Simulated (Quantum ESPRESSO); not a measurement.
A run of Quantum ESPRESSO 7.5:

File pw.in:

```
&CONTROL
  calculation = 'scf'
  prefix = 'pwscf'
  outdir = './tmp'
  pseudo_dir = './pseudo'
  tprnfor = .true.
  tstress = .true.
  disk_io = 'low'
/
&SYSTEM
  ibrav = 0
  nat = 2
  ntyp = 2
  ecutwfc = 52
  ecutrho = 312
  nbnd = 12
  occupations = 'smearing'
  smearing = 'mv'
  degauss = 0.01469973
  vdw_corr = 'grimme-d3'
  dftd3_version = 4
  dftd3_threebody = .false.
/
&ELECTRONS
  conv_thr = 4d-10
  electron_maxstep = 120
  mixing_beta = 0.5
/
ATOMIC_SPECIES
Pt   195.0840 Pt.GGA_PBE-JTH.UPF
Al    26.9815 Al.GGA_PBE-JTH.UPF
CELL_PARAMETERS angstrom
   3.0915460000    0.0000000000    0.0000000000
   0.0000000000    3.0915460000    0.0000000000
   0.0000000000    0.0000000000    3.0915460000
ATOMIC_POSITIONS crystal
Pt     0.5000000000    0.5000000000    0.5000000000
Al     0.0000000000    0.0000000000    0.0000000000
K_POINTS automatic
9 9 9 0 0 0
```

The input relax.in:

```
&CONTROL
  calculation = 'vc-relax'
  prefix = 'pwscf'
  outdir = './tmp'
  pseudo_dir = './pseudo'
  tprnfor = .true.
  tstress = .true.
  disk_io = 'low'
  nstep = 40
  forc_conv_thr = 0.0001
  etot_conv_thr = 1d-06
/
&SYSTEM
  ibrav = 0
  nat = 2
  ntyp = 2
  ecutwfc = 52
  ecutrho = 312
  nbnd = 12
  occupations = 'smearing'
  smearing = 'mv'
  degauss = 0.01469973
  vdw_corr = 'grimme-d3'
  dftd3_version = 4
  dftd3_threebody = .false.
/
&ELECTRONS
  conv_thr = 4d-10
  electron_maxstep = 120
  mixing_beta = 0.5
/
&IONS
  ion_dynamics = 'bfgs'
/
&CELL
  cell_dynamics = 'bfgs'
  press = 0
  press_conv_thr = 0.2
/
ATOMIC_SPECIES
Pt   195.0840 Pt.GGA_PBE-JTH.UPF
Al    26.9815 Al.GGA_PBE-JTH.UPF
CELL_PARAMETERS angstrom
   3.0915460000    0.0000000000    0.0000000000
   0.0000000000    3.0915460000    0.0000000000
   0.0000000000    0.0000000000    3.0915460000
ATOMIC_POSITIONS crystal
Pt     0.5000000000    0.5000000000    0.5000000000
Al     0.0000000000    0.0000000000    0.0000000000
K_POINTS automatic
9 9 9 0 0 0
```

The input scf2.in:

```
&CONTROL
  calculation = 'scf'
  prefix = 'pwscf'
  outdir = './tmp'
  pseudo_dir = './pseudo'
  tprnfor = .true.
  tstress = .true.
  disk_io = 'low'
/
&SYSTEM
  ibrav = 0
  nat = 2
  ntyp = 2
  ecutwfc = 52
  ecutrho = 312
  nbnd = 12
  occupations = 'smearing'
  smearing = 'mv'
  degauss = 0.01469973
  vdw_corr = 'grimme-d3'
  dftd3_version = 4
  dftd3_threebody = .false.
/
&ELECTRONS
  conv_thr = 1d-13
  electron_maxstep = 120
  mixing_beta = 0.5
  startingpot = 'file'
  startingwfc = 'file'
/
ATOMIC_SPECIES
Pt   195.0840 Pt.GGA_PBE-JTH.UPF
Al    26.9815 Al.GGA_PBE-JTH.UPF
CELL_PARAMETERS angstrom
   3.0535047442    0.0000000000    0.0000000000
   0.0000000000    3.0535047442    0.0000000000
   0.0000000000    0.0000000000    3.0535047442
ATOMIC_POSITIONS crystal
Pt     0.5000000000    0.5000000000    0.5000000000
Al     0.0000000000    0.0000000000    0.0000000000
K_POINTS automatic
9 9 9 0 0 0
```

File d3hess.in:

```
&INPUT
  prefix = 'pwscf'
  outdir = './tmp'
  step = 0.001
/
```

Contents of ph.in:

```
phonons of AlPt
&INPUTPH
  prefix = 'pwscf'
  outdir = './tmp'
  tr2_ph = 1d-18
  fildyn = 'dyn'
  niter_ph = 90
  alpha_mix(1) = 0.4
/
0.0000000000 0.0000000000 0.0000000000
```

Contents of dynmat.in:

```
&INPUT
  fildyn = 'dyn'
  asr = 'crystal'
  filout = 'dynmat.disp'
  fileig = 'dynmat.eig'
/
```

Potentials or basis: JTH 2.0 PBE.

Run with:

```console
$ OMP_NUM_THREADS=1 pw.x -in pw.in > pw.out
$ OMP_NUM_THREADS=1 pw.x -in relax.in > relax.out
$ OMP_NUM_THREADS=1 pw.x -in scf2.in > scf2.out
$ OMP_NUM_THREADS=1 d3hess.x -in d3hess.in > d3hess.out
$ OMP_NUM_THREADS=1 ph.x -in ph.in > ph.out
$ OMP_NUM_THREADS=1 dynmat.x -in dynmat.in > dynmat.out
```

Hardware: 1 thread of Intel(R) Xeon(R) 6975P-C (Granite Rapids), with other jobs on the host.

**Question.** Estimate the wall time of this run.

**Answer.** It took 2.3 min on 1 thread of Intel(R) Xeon(R) 6975P-C (Granite Rapids), on a shared host, peak memory 0.13 GiB. Counts: scf iterations 68, k pools 1, bands 12, ion steps 4, k points 35, g dense 18613.
